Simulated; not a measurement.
Bulk crystal (TlCl3) after relaxation:

```
Cl Tl
1.0
     3.32425   -5.74709    0.01581
     3.32425    5.74709    0.01581
    -2.12553    0.00000    6.28538
Cl Tl
6 2
Direct
  0.93154 0.57459 0.23610
  0.06846 0.42541 0.76390
  0.42541 0.06846 0.76390
  0.57459 0.93154 0.23610
  0.21596 0.21596 0.23770
  0.78404 0.78404 0.76230
  0.83331 0.16669 0.00000
  0.16669 0.83331 0.00000
```

Miller indices refer to the conventional cell of C2/m (No. 12), a = 6.649 Å, b = 11.494 Å, c = 6.635 Å, α = 90.00°, β = 108.41°, γ = 90.00°. The bulk's gap is 2.28 eV.

Consider the (001) slab of 6 planes, 9.3 Å thick with 15 Å of vacuum as cut; outer planes Cl (top) and Cl (bottom), all atoms relaxed.

The calculation used DFT PBEsol, scalar-relativistic, plane waves, PAW. Settings: cutoff 420 eV, Γ-centred mesh 5×5×1 on the computed 16-atom cell, Gaussian smearing of 0.05 eV; no spin polarisation. The cell repeats along c with a dipole correction in the vacuum.

The cut is weakly bound, and this functional has no dispersion correction.

Q: Predict the surface energy (mean of both faces).

A: 0.01 J/m².

Q: Predict the gap of the slab on the mesh.

A: 2.44 eV.

Q: The top two planes lie 1.490 Å apart in the bulk. How does relaxation change this?

A: The spacing becomes 1.490 Å (0.0 %), and the top plane rumples by 0.010 Å.

Slabs this thin can still miss converged surface energies by a few hundredths of a J/m² and work functions by about a tenth of an eV.

Spin-orbit coupling is left out, which matters for the bands of heavy elements. TlCl3 comes from a database of computed cells and wasn't matched to a measured crystal. An odd k mesh misses the midpoints of the zone's edges, so a slab's gap and band edges read on it can be off.

Worked out: the slab's 16 atoms lie 0.030 eV above the same atoms in the bulk. Shared over two faces of 38.21 Å² this is 0.4 meV/Å², and 1 eV/Å² is 16.02 J/m², which gives 0.01 J/m². The cut crosses no short bond: it runs through the gap between layers; without a dispersion correction the cost comes out too low.

Wall time of the runs, where recorded: PBEsol single point (2 runs, 8 to 16 atoms), 20 to 26 s each; PBEsol relaxation (16 atoms), 34 s; PBEsol cell relaxation (8 atoms), 58 s. They ran on 4 threads of Arm Neoverse V2. Launch command: `dft run input.yaml --threads 4 --pin off --max-ram 10240MiB --backend cpu --events-out ev --progress --plain --runs-dir out`. The times give a sense of scale, and aren't a controlled comparison. The hosts were shared, so the times are rough. The program was a development build.
